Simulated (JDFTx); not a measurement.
KI:

```
CELL_PARAMETERS angstrom
4.29120 0.00000 0.00000
0.00000 4.29120 0.00000
0.00000 0.00000 4.29120
ATOMIC_POSITIONS crystal
I 0.50000 0.50000 0.50000
K 0.00000 0.00000 0.00000
```

Measurements of this composition are mostly on another form, of space group No. 225.

```yaml
Program: JDFTx 1.7.0 (patched build)
Task: single point
Functional: PBE
Potentials_or_basis: PseudoDojo-SR-PBE-0.5-standard
Cutoff: 1007 eV
Density_cutoff: 8055 eV
k_mesh: 6 × 6 × 6
Occupations: fermi-dirac, width 0.05 eV
Spin: no spin polarisation
```

On this cell: pressure 0.5 GPa; largest force zero by symmetry; band gap on the k mesh 3.33 eV, indirect (least direct gap 3.69 eV).

The same run follows on a disturbed copy (atoms moved at random, drawn with an rms of 0.05 Å):

```
I K
1.0
     4.29120    0.00000    0.00000
     0.00000    4.29120    0.00000
     0.00000    0.00000    4.29120
I K
1 1
Cartesian
  2.1775 2.0889 2.1142
  0.0077 0.0297 0.0412
```

Question: What does the disturbed cell give?

Answer: The energy moves by +1.9 meV/atom; pressure 0.5 GPa; largest force 0.067 eV/Å; band gap on the k mesh 3.33 eV, indirect (least direct gap 3.69 eV).

Forces in eV/Å, atoms in the order of the input:
```
I   -0.014  0.050  0.042
K    0.014 -0.050 -0.042
```

Caveats: the empty levels aren't tightly converged; spin-orbit coupling is left out, which moves the levels of the heavy elements.

A k mesh can miss the band edges.

Of two timed runs behind this (PBE single point; inputs of 2 atoms), the shorter took 2.5 min of wall time and the longer 13 min, on one thread of Arm Neoverse V1. Launch command: `jdftx -c 1 -i KI.in -o KI.out`. The hosts were shared, so the times are rough.
